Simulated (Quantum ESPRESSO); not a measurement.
Input of a Quantum ESPRESSO 7.5 run:

Contents of pw.in:

```
&CONTROL
  calculation = 'scf'
  prefix = 'pwscf'
  outdir = './tmp'
  pseudo_dir = './pseudo'
  tprnfor = .true.
  tstress = .true.
  disk_io = 'low'
/
&SYSTEM
  ibrav = 0
  celldm(1) = 8
  nat = 12
  ntyp = 2
  ecutwfc = 55
  ecutrho = 440
  nbnd = 43
  occupations = 'smearing'
  smearing = 'fd'
  degauss = 0.00367493
/
&ELECTRONS
  conv_thr = 2.4d-09
  electron_maxstep = 120
  mixing_beta = 0.5
/
ATOMIC_SPECIES
Si    28.0850 Si.pbe-n-rrkjus_psl.1.0.0.UPF
O     15.9990 O.pbe-n-kjpaw_psl.0.1.UPF
CELL_PARAMETERS alat
  1.2252032242538   0.0000000000000   0.0000000000000
  0.0000000000000   1.9994993703422   0.0000000000000
 -0.6025996460729   0.0000000000000   1.0775308124607
ATOMIC_POSITIONS crystal
Si     0.7108990000    0.5635800000    0.3143190000
Si     0.2891010000    0.0635800000    0.6856810000
Si     0.3775820000    0.4387900000    0.6476070000
Si     0.6224180000    0.9387900000    0.3523930000
O      0.6664830000    0.7511410000    0.3340170000
O      0.4362910000    0.9651080000    0.5237590000
O      0.5591830000    0.5122410000    0.9735950000
O      0.3335170000    0.2511410000    0.6659830000
O      0.5637090000    0.4651080000    0.4762410000
O      0.4408170000    0.0122410000    0.0264050000
O      0.0613710000    0.5266410000    0.4709360000
O      0.9386290000    0.0266410000    0.5290640000
K_POINTS automatic
6 3 6 0 0 0
```

File pp_density.in:

```
&INPUTPP
  prefix = 'pwscf'
  outdir = './tmp'
  filplot = 'density.dat'
  plot_num = 0
/
&PLOT
  nfile = 1
  filepp(1) = 'density.dat'
  iflag = 3
  output_format = 6
  fileout = 'density.cube'
/
```

File pp_potential.in:

```
&INPUTPP
  prefix = 'pwscf'
  outdir = './tmp'
  filplot = 'potential.dat'
  plot_num = 11
/
&PLOT
  nfile = 1
  filepp(1) = 'potential.dat'
  iflag = 3
  output_format = 6
  fileout = 'potential.cube'
/
```

Potentials or basis: SSSP 1.3 efficiency PBE.

Launch:

```bash
$ OMP_NUM_THREADS=1 mpirun -n 2 pw.x -nk 2 -in pw.in > pw.out
$ OMP_NUM_THREADS=1 mpirun -n 1 pp.x -in pp_density.in > pp_density.out
$ OMP_NUM_THREADS=1 mpirun -n 1 pp.x -in pp_potential.in > pp_potential.out
```

Predict the largest force.

0.053 eV/Å.

Estimate the pressure.

0.4 GPa.

Forces in eV/Å, atoms in the order of the input:
```
Si   0.014 -0.014  0.004
Si  -0.014 -0.014 -0.004
Si   0.020  0.007 -0.015
Si  -0.020  0.007  0.015
O    0.007 -0.006  0.009
O   -0.015 -0.051  0.004
O    0.023  0.023  0.002
O   -0.007 -0.006 -0.009
O    0.015 -0.051 -0.004
O   -0.023  0.023 -0.002
O    0.011  0.041 -0.013
O   -0.011  0.041  0.013
```

A run of the PBE single point behind this (12 atoms in its input) took 3.4 min of wall time on 2 MPI ranks of Arm Neoverse V2. The host was shared, so the time is rough.
